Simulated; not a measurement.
# CuO under changes of volume

One of the cells (11.053 Å³/atom); the others are scaled copies at fixed shape and fractional positions:

```xyz
4
Lattice="1.9910 -2.1536 0.0000 1.9910 2.1536 0.0000 0.0000 0.0000 5.1559" Properties=species:S:1:pos:R:3 pbc="T T T"
Cu    0.9955   -1.0768    0.0000
Cu    0.9955    1.0768    2.5780
O     1.9910    0.0000    1.2890
O     1.9910    0.0000    3.8669
```

Measurements of this composition are mostly on another form, of space group No. 15.

| Quantity | Value |
| --- | --- |
| Program | unnamed code |
| Functional | PBEsol |
| Potentials or basis | built-in PAW |
| Cutoff | 420 eV (not typed: the program's choice for these potentials) |
| k mesh | 9 × 9 × 5 |
| Occupations | fermi-dirac, width 0.05 eV |
| Spin | no spin polarisation |

```csv
volume (Å³/atom),energy over the lowest point (meV/atom),pressure (GPa)
10.390,3.34,4.4
10.611,0.00,0.5
10.832,1.75,-3.0
11.053,?,?
11.274,18.31,-8.8
11.496,32.15,-11.2
11.717,49.20,-13.4
```

**Question.** What does the run at 11.053 Å³/atom give?

**Answer.** Energy over the lowest point 8.01 meV/atom; pressure -6.0 GPa.

Worked out: A Birch-Murnaghan fit of order 3 (a polynomial in V^(-2/3)) to the other rows has its minimum at 10.64 Å³/atom with B0 = V·E''(V) = 174 GPa and B' = 4.7 at fixed shape and positions, which overstates the stiffness. It gives 8.01 meV/atom at 11.053 Å³/atom, against the run's 8.01, and -dE/dV = -6.0 GPa, against -6.0.

Energies are extrapolated to zero smearing.

Caveats: the run has no spin polarisation; the PAW data sets come from PBE, with cores solved anew for the run's functional, which leaves a small shift of forces and pressure.

Cost: 7 timed runs behind this (PBEsol single point; inputs of 4 atoms) needed 3.7 to 5.3 s of wall time each (median 3.9 s), on one thread of Intel Xeon at 2.3 GHz. Launch command: `dft run input.yaml --threads 1 --pin off --max-ram 3584MiB --backend cpu --events-out ev --progress --plain --runs-dir out`. The hosts were shared with other jobs. The program was a development build.
